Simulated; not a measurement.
# Pb: the effect of target pressure

Pb:

```xyz
1
Lattice="0.0000 2.4750 2.4750 2.4750 0.0000 2.4750 2.4750 2.4750 0.0000" Properties=species:S:1:pos:R:3 pbc="T T T"
Pb    0.0000    0.0000    0.0000
```

Alike in all runs:

| Item | Value |
| --- | --- |
| Program | unnamed code |
| Task | relaxation of cell and atoms |
| Functional | PBEsol |
| Potentials or basis | built-in PAW |
| Cutoff | 420 eV (not typed: the program's choice for these potentials) |
| k mesh | 9 × 9 × 9 |
| Occupations | fermi-dirac, width 0.05 eV |
| Spin | no spin polarisation |

Each run relaxes the cell or the atoms first.

One run gave: relaxed volume 28.85 Å³/atom. Which target pressure did it use?
A. 5 GPa
B. 20 GPa
C. 2 GPa
D. 0 GPa
E. 30 GPa

C.

```csv
target pressure,relaxed volume (Å³/atom)
0 GPa,29.94
2 GPa,28.85
5 GPa,27.57
10 GPa,25.92
20 GPa,23.70
30 GPa,22.21
```

Caveats: the plane-wave basis is chosen anew once the cell has moved, so the energies of steps on either side of that aren't comparable; the PAW data sets come from PBE, with cores solved anew for the run's functional, which leaves a small shift of forces and pressure; the volume moved by over 15 % (some runs).

Run times: 6 timed runs behind this (PBEsol cell relaxation) needed 1.8 to 2.6 s of wall time each (median 2.1 s), on 2 threads of Arm Neoverse V2. Launch command: `dft run input.yaml --threads 2 --pin off --max-ram 5632MiB --backend cpu --events-out ev --progress --plain --runs-dir out`. The hosts were shared, and the program was a development build.
